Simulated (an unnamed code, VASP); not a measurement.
## Two plane-wave programs on VO2

```xyz
3
Lattice="2.5451 -1.5538 0.0000 2.5451 1.5538 0.0000 -1.5733 0.0000 4.8664" Properties=species:S:1:pos:R:3 pbc="T T T"
V     0.0000    0.0000    0.0000
O     0.0750    0.0000    3.8879
O     3.4419    0.0000    0.9785
```

Change from the starting cell: volume scaled by 1.04.

Alike in both runs: task single point; functional PBE; k mesh 10 × 10 × 6; occupations fermi-dirac, width 0.05 eV; collinear spin, ferromagnetic start.

|  | VASP | unnamed code |
| --- | --- | --- |
| version | VASP 6.6.1 | unnamed code |
| potentials or method | VASP PAW PBE potentials, release 64 (V_sv, O) | unnamed-code PAW |
| plane-wave cutoff (eV) | 520 | 420 |
| valence electrons in the cell | 25 | 25 |

The unnamed code gave:

| Item | Value |
| --- | --- |
| gap on the k mesh at the Fermi level (eV) | none |
| pressure (GPa) | -12.9 |
| largest component of the traceless stress (GPa) | 5.82 |
| rms of the force components (eV/Å) | 0.452 |
| net moment per atom (μB) | 0.33 |
| size of the moment on the site where the two differ most (μB) | 0.84 |

Problem. Estimate VASP's values.

Solution. gap on the k mesh at the Fermi level (eV): none; pressure (GPa): -12.3; largest component of the traceless stress (GPa): 5.44; rms of the force components (eV/Å): 0.427; net moment per atom (μB): 0.33; size of the moment on the site where the two differ most (μB): 1.05.

Site moments also hang on the region over which each program counts them. Atom by atom the forces differ by 0.028 eV/Å (rms over components). A gap of «none» marks a metal or a gap that the smearing closes. With one functional, cell and mesh, what is left measures potentials, basis and numerics.

Caveats: semilocal functionals often make such compounds metallic where correlation or magnetic order opens a gap, which also shifts bond lengths; the pressure holds a Pulay correction of +0.7 GPa for the finite cutoff (unnamed code).

Time and hardware:

|  | VASP | unnamed code |
| --- | --- | --- |
| wall time | not given | 13 s |
| run on | 1 core | 1 thread |
| processor | Intel Xeon Platinum 8488C (Sapphire Rapids) | Intel Xeon at 2.3 GHz |
| launch command | `mpirun -np 1 vasp_std > vasp.out` | `dft run input.yaml --threads 1 --pin off --max-ram 3584MiB --backend cpu --events-out ev --progress --plain --runs-dir out` |

Each run was timed once on a shared host, so it is rough. A time includes anything else that the run computed. The unnamed code was a development build.
